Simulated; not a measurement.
# MgO: energy along a strain

MgO, Fm-3m, a = 4.254 Å. The program: PBE, PAW, 420 eV, Γ-centred 10×10×10 mesh on 2 atoms, Gaussian smearing 0.05 eV; no spin polarisation. Cell vectors (Å): 0.000 2.127 2.127; 2.127 0.000 2.127; 2.127 2.127 0.000. The cell is strained by x per cent times the pattern (0 1 0 0 0 0) in the order xx yy zz yz xz xy (engineering shears), with fractional coordinates held. y is the free energy over the start, V0 = 9.622 Å³/atom. Points with a strain past 8.5 % were computed too (5) and aren't used here.

```tsv
x (%)	y (meV/atom)
-7.50	?
-3.75	13.22
0.00	0.00
3.75	9.66
7.50	33.31
```

Fit y = c2 x² + c3 x³ to the other rows, get the stiffness along the pattern, and predict the missing energy.

Least squares on the rows shown. y = 0.81972 x² − 0.030442 x³. The clamped-ion stiffness p·C·p = 2 × 8.197 eV × 160.2 / 9.622 Å³ = 273 GPa, which is C22 in these axes (C11 of the cubic crystal). At x = -7.50 the fit asked for gives 58.95 meV/atom. The run gave 62.55 meV/atom, so the fit is 3.60 meV/atom too low, 5.8 % of the span of the series, against an rms of 0.16 meV/atom on the fitted rows. The row lies outside the fitted range. With a term in x⁴ added, a fit to the same known rows (none to spare) predicts 61.79 meV/atom, so most of the miss is curvature that the known rows already hold.

Cost: 10 runs of about 0.37 core-minutes in all, on Arm Neoverse N1 (shared hosts).